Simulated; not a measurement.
Crystal: CuO.

```xyz
4
Lattice="2.3446 -1.7134 0.0000 2.3446 1.7134 0.0000 -0.8605 0.0000 5.0594" Properties=species:S:1:pos:R:3 pbc="T T T"
Cu    1.1723    0.8457    0.0000
Cu    0.7420   -0.8457    2.5297
O     2.0724   -0.2841    1.2836
O     1.6421    0.2841    3.8133
```

```yaml
Program: an electronic-structure code
Task: relaxation of cell and atoms
Functional: LDA
Potentials_or_basis: built-in PAW
Cutoff: "420 eV (not typed: the program's choice for these potentials)"
k_mesh: 10 × 10 × 5
Occupations: fermi-dirac, width 0.05 eV
Spin: no spin polarisation
Hubbard_terms: Cu d U = 4.5 eV
```

At the start: volume 10.16 Å³/atom.

Q: Where does the relaxation end?

A: It ends after 26 steps and the volume is 10.40 Å³/atom (+2.3 %); space group P4_2/mmc (No. 131, to 0.05 Å).

The path:
| step | energy change (eV) | largest force (eV/Å) | volume (Å³) |
| --- | --- | --- | --- |
| 1 | 0.0000 | 0.7733 | 40.65 |
| 2 | -0.0610 | 0.6099 | 39.96 |
| 3 | -0.1187 | 0.1076 | 39.23 |
| 4 | -0.1275 | 0.0192 | 39.83 |
| 5 | -0.1295 | 0.0359 | 40.59 |
| 6 | -0.1307 | 0.0142 | 40.52 |
| 7 | -0.1306 | 0.0009 | 40.54 |
| 8 | -0.1421 | 0.0021 | 40.54 |
| 9 | -0.1476 | 0.0045 | 40.96 |
| 10 | -0.1472 | 0.0024 | 41.18 |
| 11 | -0.1476 | 0.0004 | 41.14 |
| 12 | -0.1565 | 0.0006 | 41.14 |
| 13 | -0.1587 | 0.0035 | 41.38 |
| 14 | -0.1588 | 0.0004 | 41.43 |
| 15 | -0.1587 | 0.0002 | 41.46 |
| 16 | -0.1628 | 0.0010 | 41.46 |
| 17 | -0.1637 | 0.0013 | 41.54 |
| 18 | -0.1636 | 0.0006 | 41.57 |
| 19 | -0.1652 | 0.0013 | 41.57 |
| 20 | -0.1658 | 0.0037 | 41.52 |
| 21 | -0.1655 | 0.0001 | 41.59 |
| 22 | -0.1658 | 0.0002 | 41.59 |
| 23 | -0.1659 | 0.0005 | 41.59 |
| 24 | -0.1660 | 0.0004 | 41.59 |
| 25 | -0.1660 | 0.0003 | 41.60 |
| 26 | -0.1660 | 0.0002 | 41.60 |

Final structure:
```cif
data_structure
_symmetry_space_group_name_H-M 'P 1'
_symmetry_Int_Tables_number 1
_cell_length_a 2.8659
_cell_length_b 2.8659
_cell_length_c 5.0648
_cell_angle_alpha 90.174
_cell_angle_beta 90.174
_cell_angle_gamma 89.554
_cell_volume 41.60
loop_
_atom_site_label
_atom_site_type_symbol
_atom_site_fract_x
_atom_site_fract_y
_atom_site_fract_z
_atom_site_occupancy
Cu1 Cu 0.99425 0.49425 0.00185 1
Cu2 Cu 0.49425 0.99425 0.50185 1
O1 O 0.49551 0.49299 0.25185 1
O2 O 0.49299 0.49551 0.75185 1
```

Caveat: the plane-wave basis is chosen anew once the cell has moved, so the energies of steps on either side of that aren't comparable; the pressure holds a Pulay correction of +0.9 GPa for the finite cutoff; the run has no spin polarisation; U without spin polarisation on a metal has little footing; the PAW data sets come from PBE, with cores solved anew for the run's functional, which leaves a small shift of forces and pressure.

The LDA+U cell relaxation behind this (4 atoms in its input) took 4.7 min of wall time on 2 threads of Arm Neoverse V1, with a peak memory of 0.5 GiB. Command: `dft run input.yaml --threads 2 --pin off --max-ram 5632MiB --backend cpu --events-out ev --progress --plain --runs-dir out`. The host was shared with other jobs. The program was a development build.
